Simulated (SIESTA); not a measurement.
Runs of SIESTA 5.4.2 on PbO (Litharge). It takes space group P4/nmm (No. 129, tetragonal). Conventional cell: a = 3.990 Å, b = 3.990 Å, c = 5.010 Å, α = 90.00°, β = 90.00°, γ = 90.00°. Pb (site symmetry 4mm) has 4 O at 2.33 Å as nearest neighbours. Around O (site symmetry -4m2) lie 4 Pb at 2.33 Å. 

```tsv
task	level	potentials or basis	cell	gap on the mesh (eV)	pressure (GPa)	V0 of scaled cells (Å³/atom)	B0 (GPa)	largest force (eV/Å)
equation of state	LDA	PseudoDojo 0.4 standard (LDA files), DZP (energy shift 0.003 Ry; two zetas on semicore shells)	as given	-	-	19.71	92	-
band structure	LDA	PseudoDojo 0.4 standard (LDA files), DZP (energy shift 0.003 Ry; two zetas on semicore shells)	as given	(b)	-1.0	-	-	0.17
single point	PBEsol	PseudoDojo 0.4 standard (PBEsol files), DZP (energy shift 0.003 Ry; two zetas on semicore shells)	atoms moved at random, drawn with an rms of 0.05 Å	1.27	1.5	-	-	0.32
single point	PBEsol	PseudoDojo 0.4 standard (PBEsol files), DZP (energy shift 0.003 Ry; two zetas on semicore shells)	as given	(a)	1.9	-	-	0.14
equation of state	PBEsol	PseudoDojo 0.4 standard (PBEsol files), DZP (energy shift 0.003 Ry; two zetas on semicore shells)	as given	-	-	20.38	83	-
```

Alike in all rows: no spin polarisation; k mesh 7 × 7 × 6; smearing fermi-dirac 0.05 eV; grid cutoff 800 Ry; energy shift 0.003 Ry.

Problem. Estimate the missing entries.

Solution. (a) 1.32; (b) 1.35.

Caveats: the basis of atomic orbitals isn't converged, which shifts pressures, moduli and gaps; spin-orbit coupling is left out, which as a rule narrows the gap of such compounds by several tenths of an eV (some runs); the cell was scaled at fixed shape and fractional positions, which overstates the stiffness of a crystal with free parameters, most of all of layers and chains (some runs); an odd mesh through Γ misses points on the zone boundary, where band edges often lie (some runs); the mesh misses the band edges, which the band path finds closer together (some runs).

A k mesh can miss the band edges, and the runs leave out spin-orbit coupling on Pb.

Wall times with 4 atoms in the input: PBEsol single point (2 runs), 2 to 2.2 min each; LDA band structure, 4.1 min; LDA equation of state, 12 min; PBEsol equation of state, 16 min. They ran on one thread of various Arm Neoverse and Intel Xeon processors. This isn't a like-for-like benchmark. The hosts were shared, so the times are rough.
